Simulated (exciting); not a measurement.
Write the native input for exciting sodium that does the following.

```
Task                                     : single point
Functional                               : LDA
Potentials or basis                      : all-electron LAPW+lo, shipped species files, valence relativity iora*
rgkmax                                   : 8.3
k mesh                                   : 7 × 7 × 7
Occupations                              : gaussian, width 0.1 eV
Spin                                     : no spin polarisation
outputlevel                              : low
gmaxvr (cutoff of density and potential) : 14 1/bohr
lmaxapw (and lmaxmat)                    : 10
lmaxvr                                   : 8
nempty                                   : 16
Valence relativity                       : iora*
epsengy                                  : 1e-05 Ha
epspot                                   : 1e-05 Ha
maxscl                                   : 60
Muffin-tin radii                         : La 2.3, Mg 2.0 bohr
```

LaMg:

```
La Mg
1.0
     3.96500    0.00000    0.00000
     0.00000    3.96500    0.00000
     0.00000    0.00000    3.96500
La Mg
1 1
Cartesian
  1.9825 1.9825 1.9825
  0.0000 0.0000 0.0000
```

These files were run (other wordings do the same):

input.xml

```xml
<input>
  <title>LaMg</title>
  <structure speciespath="./" tshift="false">
    <crystal scale="1">
      <basevect>7.492764084141 0.000000000000 0.000000000000</basevect>
      <basevect>0.000000000000 7.492764084141 0.000000000000</basevect>
      <basevect>0.000000000000 0.000000000000 7.492764084141</basevect>
    </crystal>
    <species speciesfile="La.xml" rmt="2.3">
      <atom coord="0.500000000000 0.500000000000 0.500000000000"/>
    </species>
    <species speciesfile="Mg.xml" rmt="2">
      <atom coord="0.000000000000 0.000000000000 0.000000000000"/>
    </species>
  </structure>
  <groundstate do="fromscratch" ngridk="7 7 7" rgkmax="8.3" gmaxvr="14" lmaxapw="10" lmaxmat="10" lmaxvr="8" xctype="LDA_PW" stype="Gaussian" swidth="0.00367493" nempty="16" ValenceRelativity="iora*" epsengy="1e-05" epspot="1e-05" maxscl="60" tforce="true" outputlevel="low"/>
</input>
```

Potentials or basis: all-electron LAPW+lo, shipped species files, valence relativity iora*.

Command:

```sh
$ OMP_NUM_THREADS=1 exciting_smp
```

Results of the run:

```
Band gap on the k mesh               : none (metal or under the smearing width)
Density of states at the Fermi level : 3.67 states/eV per cell
```

Caveat: the log's total energy holds no entropy term; the free energy is that total less TS from the occupations.

Run time: 110 s on 1 thread of Arm Neoverse V2 (shared host), peak memory 0.15 GiB.
